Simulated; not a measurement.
# CsI: the band gap up the ladder of functionals

An exercise on one series of results from a longer session: the logs are not shown, and one member is left open.

Program: an electronic-structure code. PAW datasets, plane waves. Spin-unpolarised throughout; all numbers are computed.

### The cell

The cell was relaxed beforehand with r2SCAN.

Space group Fm-3m (No. 225), cubic; conventional cell a = 7.786 Å, 58.99 Å³ an atom. Near Cs stand 6 I at 3.89 Å; near I stand 6 Cs at 3.89 Å.

As a file:

```cif
data_structure
_symmetry_space_group_name_H-M 'Fm-3m'
_symmetry_Int_Tables_number 225
_cell_length_a 7.7855
_cell_length_b 7.7855
_cell_length_c 7.7855
_cell_angle_alpha 90.000
_cell_angle_beta 90.000
_cell_angle_gamma 90.000
_cell_volume 471.92
loop_
_atom_site_label
_atom_site_type_symbol
_atom_site_symmetry_multiplicity
_atom_site_Wyckoff_symbol
_atom_site_fract_x
_atom_site_fract_y
_atom_site_fract_z
_atom_site_occupancy
Cs1 Cs 4 a 0.00000 0.00000 0.00000 1
I1 I 4 b 0.50000 0.00000 0.00000 1
```

Set-up of the first run:

input.yaml

```yaml
crystal:
  lattice:
    - [0.0, 3.8927669339, 3.8927669339]
    - [3.8927669339, 0.0, 3.8927669339]
    - [3.8927669339, 3.8927669339, 0.0]
  atoms:
    - { symbol: Cs, position: [0.0, 0.0, 0.0] }
    - { symbol: I, position: [0.5, 0.5, 0.5] }
kpoints:
  mp_grid: { grid: [6, 6, 6] }
  band_path:
    path:
      - [[0.0, 0.0, 0.0], [0.5, 1.186220748169e-35, 0.5], [0.625, 0.25, 0.625]]
      - [[0.375, 0.375, 0.75], [0.0, 0.0, 0.0], [0.5, 0.5, 0.5], [0.5, 0.25, 0.75], [0.5, 1.186220748169e-35, 0.5]]
    npoints: 10
hamiltonian:
  xc: pbe
scf:
  occupations: { method: fermi_dirac, width: 0.02 }
  n_extra_bands: 4
output:
  forces: true
  stress: true
  eigenvalues: true
```

On the command line:

```sh
> dft run input.yaml --threads 2 --pin off --max-ram 20275MiB --backend cpu --events-out ev --progress --plain --runs-dir out
```

Among the steps run: PBE bands along the symmetry lines; Single point with r2SCAN; HSE06; PBE+SOC at the same geometry; Single point with PBE0; Single point with LDA; Quasiparticle levels, G0W0@PBE; DDH-PBE0 at the same geometry; HSE06+SOC; Hartree-Fock at the same geometry; r2SCAN0 at the same geometry.

One of the session's tables, all rows but one given; the rest of the session is left out.

| level | gap (eV) |
| --- | --- |
| PBE | 3.93 |
| r2SCAN | 4.48 |
| HSE06 | 4.89 |
| PBE+SOC | ? |
| PBE0 | 5.59 |
| LDA | 3.56 |
| G0W0@PBE (352 empty bands) | 6.01 |
| G0W0@PBE (874 empty bands) | 6.09 |
| DDH-PBE0 | 6.37 |
| HSE06+SOC | 4.55 |
| Hartree-Fock | 10.56 |
| r2SCAN0 | 5.85 |

Q: Estimate the row for PBE+SOC from the others.

As computed: gap (eV): 3.61. In the column «gap (eV)» it lies between LDA (3.56) and PBE (3.93).

Meshes: PBE 6×6×6, r2SCAN 6×6×6, HSE06 4×4×4, PBE+SOC 6×6×6, PBE0 4×4×4, LDA 6×6×6, DDH-PBE0 4×4×4, HSE06+SOC 4×4×4, Hartree-Fock 4×4×4, r2SCAN0 4×4×4

LDA gives the least gap, 3.56 eV, and Hartree-Fock the largest, 10.56 eV. Against G0W0@PBE, PBE is short by 2.16 eV, at 65 % of it, and r2SCAN 74 %. PBE0 lies 0.70 eV above HSE06, which differs from it by screening the long-range exchange. Hartree-Fock lies above G0W0@PBE by 4.5 eV. No extrapolation in bands, cutoff or mesh was made for G0W0.

To keep in mind: Warnings in the runs' records: stress scf threshold loose, stress exchange threshold loose.

Run times: 12 timed runs behind this (inputs of 2 atoms) needed 1 to 73 s of wall time each (median 36 s), on 2 threads of AMD EPYC 7R13 (Zen 3), plus one NVIDIA H100 GPU for 9 of the runs. Among them: LDA single point, 1 s on 2 threads; PBE band structure, 1.7 s on 2 threads; r2SCAN single point, 2.8 s on 2 threads; HSE06 single point, 40 s on one NVIDIA H100 GPU, with 2 threads; r2SCAN0 single point, 40 s on one NVIDIA H100 GPU, with 2 threads; PBE0 single point, 41 s on one NVIDIA H100 GPU, with 2 threads. The times give a sense of scale, and aren't a controlled comparison. The hosts were shared with other jobs. The program was a development build.
